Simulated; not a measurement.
## SrHg: enthalpy against pressure

SrHg, Pm-3m, a = 4.016 Å. The structure is a Materials Project entry; whether it is the stable form wasn't checked. The program: PBE, PAW, 420 eV, Γ-centred 10×10×10 mesh on 2 atoms, Gaussian smearing 0.10 eV; no spin polarisation. Cell and atoms are relaxed at each pressure, and no other structure is tried, so the rows at high pressure may lie past a change of phase. y is the enthalpy over the state at zero pressure; there V0 = 32.389 Å³/atom. The pressures are the targets, met within 0.06 GPa.

```
P (GPa) y (eV/atom)
   -3.0      -0.6486
    0.0       0.0000
    3.0       0.5794
    8.0            ?
   15.0       2.5774
   30.0       4.7128
   60.0       8.4088
```

**Question.** Fit y = c1 P + c2 P² + c3 P³ to the other rows, say what c1 and c2 mean, and predict the missing value.

**Answer.** Least squares on the rows shown. y = 0.19660 P − 0.0017188 P² + 1.2970×10⁻⁵ P³. Since dH/dP = V, c1 is V0: 0.19660 eV/GPa × 160.2 = 31.495 Å³ against 32.389; c2 = −V0/(2B0) gives B0 = 57 GPa, where a Birch–Murnaghan fit to the volumes of the same runs (not shown) gives 28 GPa: a cubic over this range folds the higher terms into c2. Above P = −c2/(3 c3) = 44 GPa the cubic's slope, the volume, would rise with pressure, so the form fails there. With a term in P⁴ added, the coefficient of P becomes 0.2049, 4 % more, which shows how far this figure hangs on the form. At P = 8.0 the fit asked for gives 1.4694 eV/atom. The run gave 1.4629 eV/atom, so the fit is 0.0065 eV/atom too high, within the rms miss on the fitted rows (0.0238 eV/atom).

The mesh isn't the same in all rows (10×10×10, 12×12×12). Spin–orbit coupling is left out, which can shift energies with elements as heavy as these.

Cost: 7 of the runs behind this (inputs of 2 atoms) needed 18 to 24 s of wall time each (median 22 s), on one thread (processor not recorded). Of these: PBE cell relaxation, 19 s. The program was a development build.
